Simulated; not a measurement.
ZrO2:

```
CELL_PARAMETERS angstrom
5.14870 0.00000 0.00000
0.00000 5.20230 0.00000
-0.84776 0.00000 5.25516
ATOMIC_POSITIONS crystal
Zr 0.27620 0.46030 0.70900
Zr 0.72380 0.96030 0.79100
Zr 0.72380 0.53970 0.29100
Zr 0.27620 0.03970 0.20900
O 0.06940 0.16850 0.84630
O 0.93060 0.66850 0.65370
O 0.93060 0.83150 0.15370
O 0.06940 0.33150 0.34630
O 0.44900 0.74410 0.97920
O 0.55100 0.24410 0.52080
O 0.55100 0.25590 0.02080
O 0.44900 0.75590 0.47920
```

```yaml
Program: an electronic-structure code
Task: relaxation of cell and atoms
Functional: PBE
Potentials_or_basis: built-in PAW
Cutoff: "420 eV (not typed: the program's choice for these potentials)"
k_mesh: 5 × 5 × 5
Occupations: fermi-dirac, width 0.05 eV
Spin: no spin polarisation
Hubbard_terms: Zr d U = 6.2 eV
```

At the start: volume 11.73 Å³/atom.

How do energy, volume and symmetry change on relaxing?

It ends after 11 steps and the volume is 12.46 Å³/atom (+6.2 %); space group P2_1/c (No. 14, to 0.05 Å).

Step by step:
| step | energy change (eV) | largest force (eV/Å) | volume (Å³) |
| --- | --- | --- | --- |
| 1 | 0.0000 | 0.2627 | 140.76 |
| 2 | -0.2473 | 0.3453 | 150.85 |
| 3 | -0.2857 | 0.1600 | 149.16 |
| 4 | -0.2920 | 0.0916 | 148.85 |
| 5 | -0.2957 | 0.0653 | 148.89 |
| 6 | -0.2990 | 0.0262 | 149.19 |
| 7 | -0.2998 | 0.0138 | 149.15 |
| 8 | -0.2999 | 0.0006 | 149.15 |
| 9 | -0.3469 | 0.0036 | 149.15 |
| 10 | -0.3461 | 0.0108 | 149.55 |
| 11 | -0.3478 | 0.0106 | 149.55 |

Final structure:
```
CELL_PARAMETERS angstrom
5.28442 0.00000 -0.00043
0.00000 5.26665 0.00000
-0.87055 0.00000 5.37345
ATOMIC_POSITIONS crystal
Zr 0.27235 0.46364 0.70667
Zr 0.72765 0.96364 0.79333
Zr 0.72765 0.53636 0.29333
Zr 0.27235 0.03636 0.20667
O 0.06362 0.18338 0.86145
O 0.93638 0.68338 0.63855
O 0.93638 0.81662 0.13855
O 0.06362 0.31662 0.36145
O 0.45371 0.74530 0.97800
O 0.54629 0.24530 0.52200
O 0.54629 0.25470 0.02200
O 0.45371 0.75470 0.47800
```

Caveat: the plane-wave basis is chosen anew once the cell has moved, so the energies of steps on either side of that aren't comparable; the pressure holds a Pulay correction of +0.6 GPa for the finite cutoff.

Cost: the PBE+U cell relaxation behind this (12 atoms in its input) took 2.5 min of wall time on 2 threads of Arm Neoverse V1, with a peak memory of 0.82 GiB. Launch command: `dft run input.yaml --threads 2 --pin off --max-ram 5120MiB --backend cpu --events-out ev --progress --plain --runs-dir out`. The host was shared with other jobs. The program was a development build.
